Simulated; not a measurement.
# HgSe (F-43m): a series of runs, part 2 of 2

The steps go on from the part before.

## 3. Relaxation of cell and atoms, revPBE+D3(BJ)

The input, input.yaml:

```yaml
crystal:
  lattice:
    - [0.0, 3.039, 3.039]
    - [3.039, 0.0, 3.039]
    - [3.039, 3.039, 0.0]
  atoms:
    - { symbol: Hg, position: [0.0, 0.0, 0.0] }
    - { symbol: Se, position: [0.75, 0.75, 0.75] }
hamiltonian:
  xc: revpbe
  pseudopotentials: { kind: paw }
  dispersion: d3bj
kpoints:
  mp_grid: { grid: [8, 8, 8] }
scf:
  occupations: { method: fermi_dirac, width: 0.05 }
output:
  forces: true
  stress: true
  write_density: true
  write_potential: true
  elf: true
  volumetric_format: npy
relax:
  f_tol: 0.01
  max_steps: 40
  cell: { stress_tol: 0.05 }
```

Potentials or basis: built-in PAW.

On the command line:

```
$ dft run input.yaml --threads 2 --pin off --max-ram 5632MiB --backend cpu --events-out ev --progress --plain --runs-dir out
```

The log of the run:

```text
Warning: RAYON_NUM_THREADS=2 ignored (pool sized by the plan → 2); use --threads N
Engine: dft, x86_64-unknown-linux-gnu
Pseudopotentials: kind: paw
Pseudopotential: Hg, paw, valence charge 20, recommended cutoff 420 eV (normal), Hg.paw
Pseudopotential: Se, paw, valence charge 16, recommended cutoff 420 eV (normal), Se.paw
Functional definition: revPBE
  parameter kappa = 1.245
  parameter beta = 0.06672455060314922
  exchange = pbe_x(kappa = kappa, mu = beta*pi^2/3)
  correlation = pbe_c(beta = beta)
Crystal: 2 atoms, lattice volume = 56.133 Å³
Basis set: ecut = 420 eV, 1067 PW (Γ), exchange–correlation on 60×60×60 points (8 copies of the dense FFT grid, shifted against one another)
Bands: 22, of which v1, the nominal top of the filled ones, is band 18 counted from 1 (17 counted from 0)
Symmetry: 24 space group operations
Space group: F-43m (ITA 216), of the structure as read, at distance tolerance 3.8e-5 Å
k-points: 29 of 512 (time reversal used)
Non-local potential: Hg, projectors of the file, l = 0: 3, l = 1: 2, l = 2: 2, l = 3: 1
Non-local potential: Se, projectors of the file, l = 0: 2, l = 1: 2, l = 2: 3, l = 3: 1
PAW form: soft (Blöchl's): semilocal exchange-correlation on the pseudo side does not see the compensation charge
PAW frozen core: Hg, regenerated for the run's functional, and the local potential with it (the file was generated under x = pbe(κ = 0.804, μ = 0.2195149727645171), c = pbe(β = 0.06672455060314922))
PAW frozen core: Se, regenerated for the run's functional, and the local potential with it (the file was generated under x = pbe(κ = 0.804, μ = 0.2195149727645171), c = pbe(β = 0.06672455060314922))
PAW one-centre angular grid: Hg, 590 points (default); XC on 64 Gauss nodes
PAW one-centre angular grid: Se, 590 points (default); XC on 64 Gauss nodes
Initial density: superposition of atomic densities (neutral atoms: chi_scale 0, normalization atom), corrected by the library's trained network
Initial wavefunctions: pseudopotential atomic-orbital guess
Functional: x = revpbe(κ = 1.245, μ = 0.2195149727645171), c = pbe(β = 0.06672455060314922)
SCF iter   1: F=—  HF=-19298.859704 eV  |F-HF|=—  |Δ(HF+E_count)|=         —  Δρ=1.80e-3  dr2=1.94e-3  ethr=1.77e-3  ⟨swp⟩=6.0  Hψ=2768  notcnv=0
preconditioner: auto → none  [insulator: Δε(μ)=0.664 eV  Ē_g=11.419 eV  σ=0.050 eV  W_gap=0.75  n_scr=14 (ndim 8)  ℏωp=21.0 eV  f_vac=0.193  D(μ)=0.06/eV (n_scr^D=0)  ε∞_Penn≈4.4]
SCF iter   2: F=—  HF=-19298.860235 eV  |F-HF|=—  |Δ(HF+E_count)|=   5.32e-4  Δρ=7.62e-4  dr2=2.85e-4  ethr=5.39e-6  ⟨swp⟩=2.5  Hψ=1239  notcnv=0
SCF iter   3: F=—  HF=-19298.860207 eV  |F-HF|=—  |Δ(HF+E_count)|=   2.78e-5  Δρ=3.31e-4  dr2=3.35e-5  ethr=7.92e-7  ⟨swp⟩=2.0  Hψ=952  notcnv=0
SCF iter   4: F=—  HF=-19298.860248 eV  |F-HF|=—  |Δ(HF+E_count)|=   4.02e-5  Δρ=6.13e-5  dr2=2.17e-6  ethr=9.31e-8  ⟨swp⟩=2.0  Hψ=891  notcnv=0
iter 5 did not close the SCF: its close was put off for the readings that it lacked (scf_convergence_deferred on its scf_iter line)
SCF iter   5: F=-19298.860250 eV  HF=-19298.860249 eV  |F-HF|=2.49e-7  |Δ(HF+E_count)|=   1.82e-6  Δρ=1.69e-5  dr2=8.87e-8  ethr=6.02e-9  ⟨swp⟩=2.0  Hψ=1045  notcnv=0
SCF iter   6: F=-19298.860250 eV  HF=-19298.860250 eV  |F-HF|=8.08e-8  |Δ(HF+E_count)|=   2.17e-7  Δρ=7.50e-6  dr2=1.62e-8  ethr=2.46e-10  ⟨swp⟩=5.7  Hψ=3729  notcnv=0
SCF 1 converged in 6 iterations: F = -19298.860250 eV  dr2 = 1.62e-8
relax step   1: F+E_penalty+E_count = -19298.86024965 eV  Δ(F+E_penalty+E_count) = +0.000e0 eV  max|allowed force component| = 9.252e-17 eV/Å  Δτ_max = 0.0000 Å  P = +1.875 GPa  Ω = 56.133 Å³  (6 SCF iters, dr2 threshold 1.00e-7 eV, accepted)
Crystal: 2 atoms, lattice volume = 58.717 Å³
Basis set: ecut = 420 eV, 1139 PW (Γ), exchange–correlation on 60×60×60 points (8 copies of the dense FFT grid, shifted against one another)
Initial density: handed on by an earlier stage of this run
Initial wavefunctions: those handed on with the density
[... 22 lines left out ...]
SCF iter   1: F=—  HF=-19298.858474 eV  |F-HF|=—  |Δ(HF+E_count)|=         —  Δρ=6.36e-4  dr2=1.34e-5  ethr=1.53e-7  ⟨swp⟩=3.0  Hψ=4391  notcnv=0
preconditioner: auto → none  [insulator: Δε(μ)=0.640 eV  Ē_g=11.228 eV  σ=0.050 eV  W_gap=0.77  n_scr=14 (ndim 8)  ℏωp=20.7 eV  f_vac=0.208  D(μ)=0.07/eV (n_scr^D=0)  ε∞_Penn≈4.4]
SCF iter   2: F=—  HF=-19298.868095 eV  |F-HF|=—  |Δ(HF+E_count)|=   9.62e-3  Δρ=3.20e-4  dr2=3.63e-6  ethr=3.74e-8  ⟨swp⟩=2.3  Hψ=966  notcnv=0
SCF iter   3: F=—  HF=-19298.870222 eV  |F-HF|=—  |Δ(HF+E_count)|=   2.13e-3  Δρ=1.96e-4  dr2=1.24e-6  ethr=1.01e-8  ⟨swp⟩=2.1  Hψ=903  notcnv=0
SCF iter   4: F=—  HF=-19298.871496 eV  |F-HF|=—  |Δ(HF+E_count)|=   1.27e-3  Δρ=2.88e-5  dr2=6.02e-8  ethr=3.44e-9  ⟨swp⟩=2.4  Hψ=913  notcnv=0
SCF iter   5: F=—  HF=-19298.871523 eV  |F-HF|=—  |Δ(HF+E_count)|=   2.71e-5  Δρ=5.35e-6  dr2=2.15e-8  ethr=1.67e-10  ⟨swp⟩=2.3  Hψ=1054  notcnv=0
SCF iter   6: F=—  HF=-19298.871523 eV  |F-HF|=—  |Δ(HF+E_count)|=   4.14e-8  Δρ=1.30e-6  dr2=1.03e-9  ethr=5.96e-11  ⟨swp⟩=3.0  Hψ=1138  notcnv=0
SCF iter   7: F=—  HF=-19298.871523 eV  |F-HF|=—  |Δ(HF+E_count)|=   4.10e-9  Δρ=2.75e-7  dr2=7.75e-11  ethr=2.86e-12  ⟨swp⟩=2.1  Hψ=893  notcnv=0
SCF iter   8: F=-19298.871523 eV  HF=-19298.871523 eV  |F-HF|=2.55e-11  |Δ(HF+E_count)|=  6.44e-10  Δρ=1.14e-7  dr2=1.69e-11  ethr=1.00e-12  ⟨swp⟩=6.1  Hψ=2736  notcnv=0
SCF 4 converged in 8 iterations: F = -19298.871523 eV  dr2 = 1.69e-11
relax step   4: F+E_penalty+E_count = -19298.87152295 eV  Δ(F+E_penalty+E_count) = -3.466e-4 eV  max|allowed force component| = 5.074e-17 eV/Å  Δτ_max = 0.0000 Å  P = -0.038 GPa  Ω = 58.177 Å³  stress off target by 3.84e-2 GPa  SCF on the basis re-selected at this cell (its energy is not comparable with the rows above)  (8 SCF iters)
basis re-selected at this cell: Δ(F+E_penalty+E_count) = -3.466e-4 eV, ΔP = -0.005 GPa vs the last step (what re-selecting the basis moved, of the pressure what is left beyond the Pulay correction that the steps carried, after the strain that the cell walked since its last selection, with what the two solves' SCF thresholds leave and, on support functions, any second-order correction that the steps lacked; it is no measure of the basis error at this ecutwfc). This SCF's stress stands 3.84e-2 GPa from its target on what of the cell is left free (relax.cell.stress_tol is 5.00e-2 GPa) and its largest allowed force component is 5.07e-17 eV/Å (relax.f_tol is 1.00e-2 eV/Å): within both
SCF converged after 8 iterations
Free energy (F): -19298.871523 eV
Harris-Foulkes:  -19298.871523 eV  (|F-HF|=2.55e-11)
Internal energy: -19298.870889 eV  (E = F + TS)
E sigma→0 (E₀):  -19298.871206 eV
Entropy (-TS):   -0.000634 eV (-0.317 meV/atom)
Fermi energy:    8.457599 eV
--- Per-component energies (eV) ---
  E_band       = -881.776214
  E_kinetic    = 721.694866
  E_local      = -5858.627918  (includes V_loc(G=0)·N_el)
  E_nonlocal   = -524.199798
  E_hartree    = 2679.573103
  E_xc         = -324.637504
  E_vxc        = -359.860553  (∫ρ·V_xc dr)
  E_paw        = -11869.853065  (= ΣΔE_a)
  E_vpaw       = -219.929676  (= ΣTr[D̂ρ^β])
  E_aug_tail   = 0.000358  (compensation charges beyond the density's cutoff)
  E_ewald      = -4121.348329
  E_disp       = -1.233354  (pairwise vdW)
  E_core_change = -0.239248  (= ΣΔE_core)
  E_smearing   = -0.000634  (= −TS)
  E_closure    = 0.000000  (closes the sum)
  Σ components = -19298.871523   (vs F -19298.871523, Δ=0.00e0)
--- Forces (eV/Å), atoms counted from 1 ---
  atom   1  Hg    -0.00000000     0.00000000     0.00000000
  atom   2  Se     0.00000000    -0.00000000    -0.00000000
  max |Σ_I F_I| component: 3.24e-17 eV/Å
--- Stress (GPa, compression-positive) ---
       -0.038358      -0.000000      -0.000000
       -0.000000      -0.038358      -0.000000
       -0.000000       0.000000      -0.038358
  P = ⅓ Tr σ = -0.0384 GPa (-0.384 kbar)
--- Band table (eV; the first three rows and the last of 29) ---
  k-point 0: bands = ["-105.9061", "-54.4018", "-54.4018", "-54.4018", "-38.9588", "-38.9588", "-38.9588", "-38.9559", "-38.9559", "-4.7957", "1.4263", "1.4263", "1.4263", "2.1110", "2.1110", "7.5195", "8.3982", "8.3982", "8.3982", "13.9857", "13.9857", "13.9857"]
  k-point 1: bands = ["-105.9061", "-54.4019", "-54.4018", "-54.4018", "-38.9588", "-38.9588", "-38.9588", "-38.9559", "-38.9559", "-4.7345", "1.4546", "1.4546", "1.4585", "2.1092", "2.1092", "6.6116", "8.2512", "8.2512", "9.0359", "13.6789", "14.1911", "14.1911"]
  k-point 2: bands = ["-105.9061", "-54.4020", "-54.4019", "-54.4019", "-38.9589", "-38.9588", "-38.9588", "-38.9559", "-38.9559", "-4.5825", "1.5175", "1.5175", "1.6055", "2.1145", "2.1145", "5.2580", "7.9214", "7.9214", "9.5180", "13.8753", "14.5632", "14.5632"]
  k-point 28: bands = ["-105.9061", "-54.4021", "-54.4021", "-54.4020", "-38.9590", "-38.9589", "-38.9588", "-38.9559", "-38.9559", "-4.2103", "1.7078", "1.7936", "2.0514", "2.0624", "2.6756", "3.3210", "5.8698", "6.1365", "11.9369", "13.6793", "14.5543", "16.0652"]
--- Relaxed structure (3 steps of the walk, 3 accepted, 1 SCFs on fresh bases) ---
  F+E_penalty+E_count = -19298.87152295 eV   max|allowed force component| = 5.074e-17 eV/Å   (the final SCF, on the basis selected at the relaxed cell)
  cell:  # Å, volume = 58.1770 Å³
    - [1.0292651506449092e-32, 3.075439802466126, 3.075439802466126]
    - [3.075439802466126, -1.834333931842413e-33, 3.075439802466126]
    - [3.075439802466126, 3.075439802466126, 4.560357969441554e-33]
  atoms:
    - { symbol: Hg, position: [1.2886007086500099e-33, -2.862383541345514e-33, -6.443003543250052e-34] }
    - { symbol: Se, position: [0.7500000000000001, 0.7500000000000001, 0.7500000000000001] }
```

Run time: 20 s. Hardware: 2 threads of Intel Xeon at 2.50GHz (Skylake/Cascade Lake), shared host; peak memory 0.4 GiB.

What came out:

* Free energy: -19298.8715 eV
* Relaxed volume: 29.09 Å³/atom
* Relaxed cell: a = 4.349 Å, b = 4.349 Å, c = 4.349 Å, α = 60.00°, β = 60.00°, γ = 60.00°
* Space group after relaxing (to 0.05 Å): F-43m (No. 216)
* Energy gained by relaxing: 5.6 meV/atom
* Ionic steps: 4
* Pressure after relaxing: 0.0 GPa
* Band gap on the k mesh: none (metal or under the smearing width)

The path:
| step | energy change (eV) | largest force (eV/Å) | volume (Å³) |
| --- | --- | --- | --- |
| 1 | 0.0000 | 0.0000 | 56.13 |
| 2 | -0.0100 | 0.0000 | 58.72 |
| 3 | -0.0109 | 0.0000 | 58.18 |
| 4 | -0.0113 | 0.0000 | 58.18 |

Final structure:
```xyz
2
Lattice="0.0000 3.0754 3.0754 3.0754 0.0000 3.0754 3.0754 3.0754 0.0000" Properties=species:S:1:pos:R:3 pbc="T T T"
Hg    0.0000    0.0000    0.0000
Se    4.6132    4.6132    4.6132
```

Levels at points of the mesh, in eV from the Fermi level:
```
             k point  band 14  band 15  band 16  band 17  band 18  band 19  band 20  band 21  band 22
  (0.00, 0.00, 0.00)    -6.35    -6.35    -0.94    -0.06    -0.06    -0.06     5.53     5.53     5.53
 (0.00, 0.00, -0.50)    -6.30    -6.04    -5.30    -0.96    -0.96     1.13     6.28     6.28     7.02
(0.00, -0.50, -0.50)    -6.24    -6.00    -4.96    -2.20    -2.20     2.75     3.16     8.49     9.70
```

Caveat: the plane-wave basis is chosen anew once the cell has moved, so the energies of steps on either side of that aren't comparable; pairwise dispersion overbinds metals, which lowers pressure and volume; the PAW data sets come from PBE, with cores solved anew for the run's functional, which leaves a small shift of forces and pressure. The run has no spin-orbit coupling, so splittings on Hg are missing.
